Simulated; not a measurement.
## Pb on a Sn site in SnO2

Level of theory: PBEsol, no spin polarisation, scalar-relativistic; plane waves to 420 eV (PAW set soft_2), k-mesh 3×3×3.

The relaxed host crystal (Kohn–Sham gap 0.92 eV):

```xyz
6
Lattice="4.7684 0.0000 0.0000 0.0000 4.7684 0.0000 0.0000 0.0000 3.2124" Properties=species:S:1:pos:R:3 pbc="T T T"
Sn    2.3842    2.3842    1.6062
Sn    0.0000    0.0000    0.0000
O     0.9239    3.8446    1.6062
O     3.8446    0.9239    1.6062
O     1.4604    1.4604    0.0000
O     3.3081    3.3081    0.0000
```

Supercell of 24 atoms, rows of the matrix [[-1,1,0],[-1,-1,0],[1,0,2]] times the cell vectors; Pb on a Sn site at (0.500, 0.500, 0.500) in fractions of the cell above. Atoms are relaxed at the host's cell. The cell loses 1 of its 8 Sn, so this is a heavily doped crystal.

Distances from the Pb atom (Å), by shell of the perfect crystal:

| shell | perfect crystal | relaxed, charge 0 |
| --- | --- | --- |
| 6 O | 2.07 | 2.14 (2.11 to 2.15) |

| charge | gap of the cell on the mesh (eV) | carriers |
| --- | --- | --- |
| 0 | 0.71 | none in the bands |

On this mesh the host's own supercell has a gap of 0.92 eV.

Formation energy of the neutral defect: 2.78 eV, taking atoms from and to the elements' standard states (no corrections for gases), so it belongs to those chemical potentials alone.

Caveats: semilocal functionals make gaps too small, which shifts levels too; small supercell, so energies and levels can be off by tenths of an eV; the atoms kept the symmetry of the start, so a distorted state could lie lower.

Lead replaces tin as an isovalent cation: the neutral cell keeps a gap and has no carriers in the bands, as expected for Pb(IV) on a Sn(IV) site. The surrounding oxygens move outward, from 2.07 to 2.14 Å on average, because Pb(IV) is the larger ion; the relaxed distance is typical of Pb(IV)–O bonds and gives no sign of reduction to Pb(II).

The gap falls from 0.92 to 0.71 eV. The likely reason is the Pb 6s orbital, which relativistic contraction places below Sn 5s, so that its antibonding combination with O 2p pulls down the s-like conduction-band edge. The longer bonds would weaken that antibonding interaction and act in the same direction.

The positive formation energy of 2.78 eV largely reflects the weaker binding of oxygen by tetravalent lead than by tin, and should not be read as a mixing energy of the two dioxides. A single composition also cannot show whether the narrowing is a shift of the whole band edge or a state localised near Pb.

Run times: 4 of the runs behind this (inputs of 6 to 24 atoms) needed 1.6 to 16 s of wall time each, on 8 threads of Arm Neoverse V2. Of these: PBEsol single point (24 atoms), 2.3 s; PBEsol cell relaxation (6 atoms), 4 s; PBEsol relaxation (24 atoms), 16 s. Launch command: `dft run input.yaml --threads 8 --pin off --max-ram 16384MiB --backend cpu --events-out ev --progress --plain --runs-dir out`. Each time covers all that its run computed. The machines were shared, and the program was a development build.
